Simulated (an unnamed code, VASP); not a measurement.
# Zn32HSe31N (N-H pair in ZnSe) in two plane-wave programs

One calculation is typed for both programs; each brings its own data sets. How far apart do they land? Of the first pair: The structure shown is the start of the unnamed-code relaxation below; VASP solves that cell, so the two are compared at the walk's first step.

Main program and level: unnamed code; plane waves, with VASP 6.6.1 beside it; PBE.

**1. The structure**

The cell holds 65 atoms: 32 Zn, 31 Se, 1 N and 1 H. Cell: a = 11.464 Å, b = 11.464 Å, c = 11.464 Å, α = 90.0°, β = 90.0°, γ = 90.0°. It derives from ZnSe (ZnSe (F-43m)). Nearest the centre at fractional (0.355, 0.355, 0.605): H65 at 0.39 Å, N64 at 0.63 Å, Zn8 at 2.54 Å, Zn29 at 2.65 Å, Zn22 at 2.65 Å, Zn15 at 2.65 Å, Se35 at 3.72 Å, Se34 at 3.72 Å.

**2. The unnamed code: relaxation, PBE**

The unnamed code runs on its default PAW (the set named soft_2) files.

The two programs are compared at the cell with which this relaxation starts, whose forces are those of its first step.

File input.yaml:

```yaml
relax:
  f_tol: 0.01
  max_steps: 80
  random_displacement: { amplitude: 0.02, seed: 17 }
crystal:
  lattice:
    - [11.46365848, 0.0, 0.0]
    - [0.0, 0.0, -11.46365848]
    - [0.0, 11.46365848, 0.0]
  atoms:
    - { symbol: Zn, position: [0.0, 0.0, 0.0] }
    - { symbol: Zn, position: [0.0, 0.25, 0.25] }
    - { symbol: Zn, position: [0.25, 0.0, 0.25] }
    - { symbol: Zn, position: [0.25, 0.25, 0.0] }
    - { symbol: Se, position: [0.125, 0.125, 0.125] }
    - { symbol: Se, position: [0.125, 0.375, 0.375] }
    - { symbol: Se, position: [0.375, 0.125, 0.375] }
    - { symbol: Se, position: [0.375, 0.375, 0.125] }
    - { symbol: Zn, position: [0.0, 0.0, 0.5] }
    - { symbol: Zn, position: [0.0, 0.25, 0.75] }
    - { symbol: Zn, position: [0.25, 0.0, 0.75] }
    - { symbol: Zn, position: [0.227337078, 0.227337078, 0.477337078] }
    - { symbol: Se, position: [0.125, 0.125, 0.625] }
    - { symbol: Se, position: [0.125, 0.375, 0.875] }
    - { symbol: Se, position: [0.375, 0.125, 0.875] }
    - { symbol: "N", position: [0.387587605, 0.387587605, 0.637587605] }
    - { symbol: Zn, position: [0.0, 0.5, 0.0] }
    - { symbol: Zn, position: [0.0, 0.75, 0.25] }
    - { symbol: Zn, position: [0.25, 0.5, 0.25] }
    - { symbol: Zn, position: [0.25, 0.75, 0.0] }
    - { symbol: Se, position: [0.125, 0.625, 0.125] }
    - { symbol: Se, position: [0.125, 0.875, 0.375] }
    - { symbol: Se, position: [0.375, 0.625, 0.375] }
    - { symbol: Se, position: [0.375, 0.875, 0.125] }
    - { symbol: Zn, position: [0.0, 0.5, 0.5] }
    - { symbol: Zn, position: [0.0, 0.75, 0.75] }
    - { symbol: Zn, position: [0.25, 0.5, 0.75] }
    - { symbol: Zn, position: [0.25, 0.75, 0.5] }
    - { symbol: Se, position: [0.125, 0.625, 0.625] }
    - { symbol: Se, position: [0.125, 0.875, 0.875] }
    - { symbol: Se, position: [0.375, 0.625, 0.875] }
    - { symbol: Se, position: [0.375, 0.875, 0.625] }
    - { symbol: Zn, position: [0.5, 0.0, 0.0] }
    - { symbol: Zn, position: [0.5, 0.25, 0.25] }
    - { symbol: Zn, position: [0.75, 0.0, 0.25] }
    - { symbol: Zn, position: [0.75, 0.25, 0.0] }
    - { symbol: Se, position: [0.625, 0.125, 0.125] }
    - { symbol: Se, position: [0.625, 0.375, 0.375] }
    - { symbol: Se, position: [0.875, 0.125, 0.375] }
    - { symbol: Se, position: [0.875, 0.375, 0.125] }
    - { symbol: Zn, position: [0.5, 0.0, 0.5] }
    - { symbol: Zn, position: [0.5, 0.25, 0.75] }
    - { symbol: Zn, position: [0.75, 0.0, 0.75] }
    - { symbol: Zn, position: [0.75, 0.25, 0.5] }
    - { symbol: Se, position: [0.625, 0.125, 0.625] }
    - { symbol: Se, position: [0.625, 0.375, 0.875] }
    - { symbol: Se, position: [0.875, 0.125, 0.875] }
    - { symbol: Se, position: [0.875, 0.375, 0.625] }
    - { symbol: Zn, position: [0.5, 0.5, 0.0] }
    - { symbol: Zn, position: [0.5, 0.75, 0.25] }
    - { symbol: Zn, position: [0.75, 0.5, 0.25] }
    - { symbol: Zn, position: [0.75, 0.75, 0.0] }
    - { symbol: Se, position: [0.625, 0.625, 0.125] }
    - { symbol: Se, position: [0.625, 0.875, 0.375] }
    - { symbol: Se, position: [0.875, 0.625, 0.375] }
    - { symbol: Se, position: [0.875, 0.875, 0.125] }
    - { symbol: Zn, position: [0.5, 0.5, 0.5] }
    - { symbol: Zn, position: [0.5, 0.75, 0.75] }
    - { symbol: Zn, position: [0.75, 0.5, 0.75] }
    - { symbol: Zn, position: [0.75, 0.75, 0.5] }
    - { symbol: Se, position: [0.625, 0.625, 0.625] }
    - { symbol: Se, position: [0.625, 0.875, 0.875] }
    - { symbol: Se, position: [0.875, 0.625, 0.875] }
    - { symbol: Se, position: [0.875, 0.875, 0.625] }
    - { symbol: H, position: [0.335271, 0.335271, 0.585271] }
basis:
  ecutwfc: 420
  xc_grid: 2
hamiltonian:
  xc: pbe
kpoints:
  mp_grid: { grid: [1, 1, 1], shift: [0.25, 0.25, 0.25] }
scf:
  occupations: { method: fermi_dirac, width: 0.01 }
  max_iter: 120
output:
  forces: true
checkpoint:
  write: "../relax.run"
  compress: false
  write_wavefunctions: true
  write_every: 100000
```

Launch:

```
dft run input.yaml --threads 4 --pin off --max-ram 7536MiB --backend cpu --events-out ev --progress --plain --runs-dir out
```

Numbers of over 12 decimals in the logs are rounded to 6 here.

What it wrote:

```text
Engine: dft, aarch64-unknown-linux-gnu
Pseudopotentials: kind: paw
Pseudopotential: Zn, paw, valence charge 12, recommended cutoff 420 eV (normal), Zn.paw
Pseudopotential: Se, paw, valence charge 16, recommended cutoff 420 eV (normal), Se.paw
Pseudopotential: N, paw, valence charge 5, recommended cutoff 420 eV (normal), N.paw
Pseudopotential: H, paw, valence charge 1, recommended cutoff 420 eV (normal), H.paw
Functional definition: PBE
  parameter kappa = 0.804
  parameter beta = 0.066725
  exchange = pbe_x(kappa = kappa, mu = beta*pi^2/3)
  correlation = pbe_c(beta = beta)
Crystal: 65 atoms, lattice volume = 1506.502 Å³
Basis set: ecut = 420 eV, 29423 PW (Γ), exchange–correlation on 160×160×160 points (8 copies of the dense FFT grid, shifted against one another)
Bands: 532, of which v1, the nominal top of the filled ones, is band 443 counted from 1 (442 counted from 0)
Symmetry: 1 space group operations
k-points: 1
Non-local potential: Zn, projectors of the file, l = 0: 2, l = 1: 2, l = 2: 3, l = 3: 1
Non-local potential: Se, projectors of the file, l = 0: 2, l = 1: 2, l = 2: 3, l = 3: 1
Non-local potential: N, projectors of the file, l = 0: 2, l = 1: 2, l = 2: 1
Non-local potential: H, projectors of the file, l = 0: 2, l = 1: 1
PAW form: soft (Blöchl's): semilocal exchange-correlation on the pseudo side does not see the compensation charge
PAW one-centre angular grid: Zn, 590 points (default); XC on 64 Gauss nodes
PAW one-centre angular grid: Se, 590 points (default); XC on 64 Gauss nodes
PAW one-centre angular grid: N, 110 points (default); XC on 64 Gauss nodes
PAW one-centre angular grid: H, 110 points (default); XC on 64 Gauss nodes
Initial density: superposition of atomic densities (neutral atoms: chi_scale 0, normalization atom), corrected by the library's trained network
Initial wavefunctions: pseudopotential atomic-orbital guess
Functional: x = pbe(κ = 0.804, μ = 0.219515), c = pbe(β = 0.066725)
SCF iter   1: F=—  HF=-276192.677628 eV  |F-HF|=—  |Δ(HF+E_count)|=         —  Δρ=2.47e-3  dr2=1.79e-1  ethr=1.77e-3  ⟨swp⟩=6.0  Hψ=2073  notcnv=0  defer=9
preconditioner: auto → Resta (q_TF=auto, 2.497 Å⁻¹)  ε∞=5.5  [insulator: Δε(μ)=2.007 eV  Ē_g=10.772 eV  σ=0.010 eV  W_gap=1.00  n_scr=388 (ndim 8)  ℏωp=23.0 eV  f_vac=0.129  D(μ)=0.00/eV (n_scr^D=0)  ε∞_Penn≈5.5]
SCF iter   2: F=—  HF=-276192.650129 eV  |F-HF|=—  |Δ(HF+E_count)|=   2.75e-2  Δρ=1.39e-3  dr2=3.14e-2  ethr=2.02e-5  ⟨swp⟩=3.0  Hψ=909  notcnv=0  defer=80
SCF iter   3: F=—  HF=-276192.645763 eV  |F-HF|=—  |Δ(HF+E_count)|=   4.37e-3  Δρ=5.80e-4  dr2=1.20e-2  ethr=3.54e-6  ⟨swp⟩=2.0  Hψ=749  notcnv=0  defer=80
SCF iter   4: F=—  HF=-276192.644418 eV  |F-HF|=—  |Δ(HF+E_count)|=   1.35e-3  Δρ=1.88e-4  dr2=7.25e-4  ethr=1.35e-6  ⟨swp⟩=2.0  Hψ=745  notcnv=0  defer=80
SCF iter   5: F=—  HF=-276192.643845 eV  |F-HF|=—  |Δ(HF+E_count)|=   5.73e-4  Δρ=1.27e-4  dr2=2.09e-4  ethr=8.18e-8  ⟨swp⟩=2.0  Hψ=864  notcnv=0  defer=80
SCF iter   6: F=—  HF=-276192.643809 eV  |F-HF|=—  |Δ(HF+E_count)|=   3.60e-5  Δρ=4.68e-5  dr2=2.89e-5  ethr=2.36e-8  ⟨swp⟩=2.0  Hψ=816  notcnv=0  defer=80
SCF iter   7: F=—  HF=-276192.643826 eV  |F-HF|=—  |Δ(HF+E_count)|=   1.72e-5  Δρ=1.57e-5  dr2=4.92e-6  ethr=3.27e-9  ⟨swp⟩=2.0  Hψ=890  notcnv=0  defer=80
SCF iter   8: F=-276192.643833 eV  HF=-276192.643832 eV  |F-HF|=1.14e-6  |Δ(HF+E_count)|=   5.90e-6  Δρ=6.83e-6  dr2=8.89e-7  ethr=2.82e-10  ⟨swp⟩=4.0  Hψ=1828  notcnv=0
SCF 1 converged in 8 iterations: F = -276192.643833 eV  dr2 = 8.89e-7
  greatest PAW one-centre occupation: 1.000 electrons in one spin orbital (limit 2), on the Se atom at site 12 (counted from 0), in its partial waves of l = 2
relax step   1: F+E_penalty+E_count = -276192.64383314 eV  Δ(F+E_penalty+E_count) = +0.000e0 eV  max|allowed force component| = 1.284e0 eV/Å  Δτ_max = 0.0000 Å  (8 SCF iters, dr2 threshold 2.50e-6 eV, accepted)
Initial density: handed on by an earlier stage of this run
Initial wavefunctions: those handed on with the density
iter 1 solved again at ethr=4.46e-5 eV; its pass at ethr=3.10e-3 eV (dr2=3.95e-1 eV) is discarded
SCF iter   1: F=—  HF=-276193.934550 eV  |F-HF|=—  |Δ(HF+E_count)|=         —  Δρ=7.29e-3  dr2=4.01e-1  ethr=4.46e-5  ⟨swp⟩=2.0  Hψ=2022  notcnv=0  defer=80
preconditioner: auto → Resta (q_TF=auto, 2.497 Å⁻¹)  ε∞=5.5  [insulator: Δε(μ)=2.134 eV  Ē_g=10.778 eV  σ=0.010 eV  W_gap=1.00  n_scr=388 (ndim 8)  ℏωp=23.0 eV  f_vac=0.126  D(μ)=0.00/eV (n_scr^D=0)  ε∞_Penn≈5.5]
SCF iter   2: F=—  HF=-276193.807401 eV  |F-HF|=—  |Δ(HF+E_count)|=   1.27e-1  Δρ=3.28e-3  dr2=9.29e-2  ethr=4.46e-5  ⟨swp⟩=2.0  Hψ=749  notcnv=0  defer=80
SCF iter   3: F=—  HF=-276193.785576 eV  |F-HF|=—  |Δ(HF+E_count)|=   2.18e-2  Δρ=1.32e-3  dr2=1.92e-2  ethr=1.05e-5  ⟨swp⟩=3.0  Hψ=910  notcnv=0  defer=80
[...]
--- Relaxed structure (9 steps of the walk, 9 accepted, 0 SCFs on fresh bases) ---
  F+E_penalty+E_count = -276194.35539371 eV   max|allowed force component| = 3.022e-3 eV/Å
  atoms:
    - { symbol: Zn, position: [-0.000222869, -0.000317607, -0.00130179] }
    - { symbol: Zn, position: [-0.00456961, 0.249492, 0.245384] }
    - { symbol: Zn, position: [0.249579, -0.00465781, 0.245391] }
    - { symbol: Zn, position: [0.249428, 0.249337, -0.00339346] }
    - { symbol: Se, position: [0.124689, 0.124596, 0.123538] }
    - { symbol: Se, position: [0.121182, 0.376648, 0.371135] }
    - { symbol: Se, position: [0.376732, 0.121094, 0.371139] }
    - { symbol: Se, position: [0.374851, 0.374760, 0.122931] }
    - { symbol: Zn, position: [-0.00456548, -0.00465638, 0.499540] }
    - { symbol: Zn, position: [-0.000209678, 0.255204, 0.751565] }
    - { symbol: Zn, position: [0.255296, -0.000315029, 0.751565] }
    - { symbol: Zn, position: [0.215548, 0.215471, 0.465501] }
    - { symbol: Se, position: [0.121193, 0.121094, 0.626687] }
    - { symbol: Se, position: [0.132157, 0.377553, 0.868491] }
    - { symbol: Se, position: [0.377651, 0.132070, 0.868481] }
    - { symbol: N, position: [0.392880, 0.392729, 0.642846] }
    - { symbol: Zn, position: [0.00439768, 0.498553, -0.00293801] }
    - { symbol: Zn, position: [-0.000221979, 0.748644, 0.249735] }
    - { symbol: Zn, position: [0.255299, 0.501528, 0.249746] }
    - { symbol: Zn, position: [0.250049, 0.748225, -0.00172883] }
    - { symbol: Se, position: [0.126058, 0.623658, 0.125281] }
    - { symbol: Se, position: [0.124687, 0.873488, 0.374647] }
    - { symbol: Se, position: [0.377651, 0.618445, 0.382113] }
    - { symbol: Se, position: [0.376510, 0.872700, 0.122730] }
    - { symbol: Zn, position: [-0.000207863, 0.501530, 0.505253] }
    - { symbol: Zn, position: [0.00439339, 0.747022, 0.748589] }
    - { symbol: Zn, position: [0.278966, 0.486482, 0.736564] }
    - { symbol: Zn, position: [0.249425, 0.746555, 0.499387] }
    - { symbol: Se, position: [0.132162, 0.618441, 0.627615] }
    - { symbol: Se, position: [0.126054, 0.875234, 0.873704] }
    - { symbol: Se, position: [0.376750, 0.624008, 0.874054] }
    - { symbol: Se, position: [0.374852, 0.872879, 0.624806] }
    - { symbol: Zn, position: [0.498644, 0.0043093, -0.00294677] }
    - { symbol: Zn, position: [0.501616, 0.255202, 0.249732] }
    - { symbol: Zn, position: [0.748743, -0.00031593, 0.249734] }
    - { symbol: Zn, position: [0.748322, 0.249952, -0.00172814] }
    - { symbol: Se, position: [0.623754, 0.125961, 0.125278] }
    - { symbol: Se, position: [0.618528, 0.377552, 0.382114] }
    - { symbol: Se, position: [0.873584, 0.124599, 0.374643] }
    - { symbol: Se, position: [0.872778, 0.376421, 0.122736] }
    - { symbol: Zn, position: [0.501605, -0.000310846, 0.505240] }
    - { symbol: Zn, position: [0.486641, 0.278850, 0.736578] }
    - { symbol: Zn, position: [0.747097, 0.00431256, 0.748605] }
    - { symbol: Zn, position: [0.746656, 0.249345, 0.499379] }
    - { symbol: Se, position: [0.618530, 0.132069, 0.627599] }
    - { symbol: Se, position: [0.624116, 0.376673, 0.874067] }
    - { symbol: Se, position: [0.875330, 0.125962, 0.873703] }
    - { symbol: Se, position: [0.872981, 0.374762, 0.624805] }
    - { symbol: Zn, position: [0.502294, 0.502212, 0.000699953] }
    - { symbol: Zn, position: [0.498640, 0.747024, 0.254348] }
    - { symbol: Zn, position: [0.747103, 0.498552, 0.254356] }
    - { symbol: Zn, position: [0.750515, 0.750418, 0.000468718] }
    - { symbol: Se, position: [0.625692, 0.625604, 0.127184] }
    - { symbol: Se, position: [0.623750, 0.875234, 0.376009] }
    - { symbol: Se, position: [0.875324, 0.623658, 0.376014] }
    - { symbol: Se, position: [0.875168, 0.875072, 0.125123] }
    - { symbol: Zn, position: [0.486581, 0.486484, 0.528917] }
    - { symbol: Zn, position: [0.502300, 0.750641, 0.752252] }
    - { symbol: Zn, position: [0.750748, 0.502214, 0.752250] }
    - { symbol: Zn, position: [0.748314, 0.748224, 0.500008] }
    - { symbol: Se, position: [0.624095, 0.624001, 0.626702] }
    - { symbol: Se, position: [0.625692, 0.877131, 0.875649] }
    - { symbol: Se, position: [0.877231, 0.625606, 0.875647] }
    - { symbol: Se, position: [0.872770, 0.872702, 0.626467] }
    - { symbol: H, position: [0.340878, 0.340699, 0.590882] }
```

The job ended after 8.8 min (4 threads of Arm Neoverse V1, shared host; peak memory 4.4 GiB).

**3. VASP: single point, PBE, start cell, pair 1**

The same cell, functional, mesh and smearing now go to VASP, with its own data sets.

Lines of VASP's logs that name or quote its potential files are left out.

File INCAR:

```
SYSTEM = Zn32HSe31N
PREC = Accurate
ENCUT = 520
EDIFF = 1E-06
NELM = 120
ISMEAR = -1
SIGMA = 0.01
LREAL = Auto
ALGO = Normal
GGA = PE
NBANDS = 336
LORBIT = 11
LWAVE = .FALSE.
LCHARG = .FALSE.
ISIF = 2
ISYM = 0
LASPH = .TRUE.
GGA_COMPAT = .FALSE.
EFERMI = MIDGAP
NCORE = 2
```

File POSCAR:

```
Zn32HSe31N
1.0
   11.4636584842      0.0000000000      0.0000000000
    0.0000000000      0.0000000000    -11.4636584842
    0.0000000000     11.4636584842      0.0000000000
Zn Se N H
32 31 1 1
Direct
    0.9984521521      0.9992175273      0.9998114040
    0.9988440863      0.2513011011      0.2501223326
    0.2495947523      0.0002710304      0.2483248261
    0.2510758676      0.2486558723      0.0002819344
    0.0014234548      0.0008518223      0.5005403823
    0.9987950618      0.2488359195      0.7495133436
    0.2510410620      0.9986027148      0.7499132159
    0.2272666273      0.2258970819      0.4783195528
    0.9997146635      0.5006823963      0.0015801238
    0.9997948299      0.7500768635      0.2482691720
    0.2508817760      0.5014967087      0.2501614126
    0.2494721911      0.7497322964      0.9983588136
    0.9986472905      0.5000576394      0.5011002385
    0.0001375652      0.7487398558      0.7488013545
    0.2505445364      0.5012732199      0.7510612787
    0.2510993331      0.7513287326      0.5002642052
    0.5006520395      0.9995866067      0.9984354907
    0.5016526799      0.2494606764      0.2498533958
    0.7501691551      0.9985992255      0.2489738336
    0.7484100309      0.2507137668      0.0000799047
    0.4983505927      0.0001402694      0.4994491076
    0.5017206338      0.2497911992      0.7498007736
    0.7496420110      0.9986748558      0.7510768933
    0.7503398685      0.2517076903      0.5001101531
    0.4987606712      0.4987813452      0.0001510861
    0.4993712093      0.7513707785      0.2491228262
    0.7500478152      0.5003033724      0.2517173731
    0.7494598702      0.7486789677      0.9989964809
    0.4995975768      0.5003841494      0.4983464055
    0.5003002321      0.7488716636      0.7487037416
    0.7493294581      0.4989230103      0.7488024012
    0.7503205030      0.7507883292      0.4984769921
    0.1241494591      0.1265226107      0.1250443741
    0.1264423571      0.3740507453      0.3752492283
    0.3759492666      0.1263698672      0.3755158971
    0.3756420349      0.3766221757      0.1250148024
    0.1267334509      0.1248233277      0.6250882308
    0.1255686395      0.3763002889      0.8739852128
    0.3755996400      0.1233658524      0.8751169632
    0.1243070004      0.6245762651      0.1265439826
    0.1252095919      0.8765478328      0.3742227672
    0.3754147078      0.6265751906      0.3756248501
    0.3735867573      0.8749468605      0.1260215491
    0.1239606014      0.6251166685      0.6236036262
    0.1251787989      0.8764656601      0.8759293566
    0.3737611345      0.6240035858      0.8742815406
    0.3754156673      0.8734105272      0.6255869372
    0.6241162025      0.1240145981      0.1261364338
    0.6258093793      0.3745027825      0.3735365988
    0.8764154143      0.1241652481      0.3755861190
    0.8756007529      0.3751958422      0.1233737905
    0.6254040985      0.1245558738      0.6233619058
    0.6242972093      0.3742197141      0.8763932573
    0.8752268758      0.1264440145      0.8759523859
    0.8742730790      0.3735873679      0.6242790650
    0.6241828479      0.6259300214      0.1237706969
    0.6262154451      0.8742725556      0.3760184418
    0.8764487370      0.6246990007      0.3759242310
    0.8742016359      0.8751579623      0.1265431975
    0.6255926073      0.6233593761      0.6250296107
    0.6253666759      0.8757146782      0.8765487051
    0.8733233822      0.6248803565      0.8745325948
    0.8735090995      0.8741109144      0.6248248768
    0.3869487220      0.3860324351      0.6380535507
    0.3357025164      0.3339747084      0.5863560057
```

File KPOINTS:

```
Points of the shifted mesh
1
Reciprocal
 0.2500000000  0.2500000000  0.2500000000 1
```

The projector-augmented-wave data sets are Zn, Se, N and H (PBE family, release 64).

Launch:

```
mpirun -np 8 vasp_std
```

What it wrote:

```text
[banner, memory and clock lines left out]
running    8 mpi-ranks, on    1 nodes
[...]
LDA part: xc-table for (Slater+PW92), standard interpolation
 POSCAR, INCAR and KPOINTS ok, starting setup
[...]
entering main loop
       N       E                     dE             d eps       ncg     rms          rms(c)
DAV:   1     0.542867845938E+04    0.54287E+04   -0.24562E+05   672   0.195E+03
DAV:   2     0.852525360575E+03   -0.45762E+04   -0.44422E+04   672   0.486E+02
DAV:   3    -0.117557253503E+03   -0.97008E+03   -0.92084E+03   720   0.192E+02
DAV:   4    -0.208413060363E+03   -0.90856E+02   -0.89709E+02   760   0.564E+01
[...]
DAV:  17    -0.198004800367E+03   -0.69378E-05   -0.39627E-05   824   0.261E-02    0.930E-03
DAV:  18    -0.198004801747E+03   -0.13806E-05   -0.11661E-05   704   0.127E-02    0.483E-03
DAV:  19    -0.198004802381E+03   -0.63347E-06   -0.31195E-06   568   0.738E-03
   1 F= -.19800480E+03 E0= -.19800480E+03  d E =0.000000E+00
```

OUTCAR, selected parts (step 3):

```text
  Total       -0.2643314     -0.3092812     -0.4521068     -1.2157863      1.2785542      1.5428786
  in kB       -0.2811186     -0.3289231     -0.4808194     -1.2929988      1.3597529      1.6408642
  external PRESSURE =      -0.3636203 kB  Pullay stress =       0.0000000 kB

 POSITION                                       TOTAL-FORCE (eV/Angst)
 -----------------------------------------------------------------------------------
     11.44591     11.46150    -11.45469         0.054582      0.093413     -0.091714
     11.45041      2.86732     -2.88083        -0.049501     -0.062018      0.049009
      2.86127      2.84671     -0.00311        -0.027900     -0.005780     -0.027875
      2.87825      0.00323     -2.85051        -0.019367     -0.090501     -0.145033
      0.01632      5.73802     -0.00976        -0.164769      0.004251      0.185971
     11.44985      8.59217     -2.85257         0.088653      0.143024     -0.253979
      2.87785      8.59675    -11.44764         0.152814      0.122014      0.009559
      2.60531      5.48329     -2.58961         0.158775     -0.018325     -0.225498
     11.46039      0.01811     -5.73965         0.054556     -0.188686      0.016787
     11.46131      2.84607     -8.59863         0.030810      0.162760     -0.040947
      2.87602      2.86776     -5.74899         0.151740      0.024998     -0.025359
      2.85986     11.44484     -8.59468         0.080666      0.087150      0.043074
     11.44815      5.74444     -5.73249         0.073054      0.082955      0.017237
      0.00158      8.58400     -8.58330        -0.012391      0.073758     -0.068325
[...]
-----------------------------------------------------------------------------------
    total drift:                               -0.006599     -0.007840     -0.001680

  FREE ENERGIE OF THE ION-ELECTRON SYSTEM (eV)
  ---------------------------------------------------
  free  energy   TOTEN  =      -198.0048023807 eV

  energy  without entropy=     -198.0048023807  energy(sigma->0) =     -198.00480238

[... 2 further parts left out ...]
```

The run ends at a pressure of -0.04 GPa, with forces up to 1.9 eV/Å.

(Continued in part 2 of 2.)

[Lines on the potential files, build, host, timing and source positions are cut from VASP's logs without a mark.]

[Logs are printed without paths, hosts, clocks, repeated set-up lines and the standing remarks that a program may print on its own settings, such as how far it seeks lower states.]

[Hosts, paths, dates, database ids (printed as entryN), source tags and the programs' standing remarks are cut or masked in the printed files.]

[VASP runs that did not converge can be left out without a line of their own.]
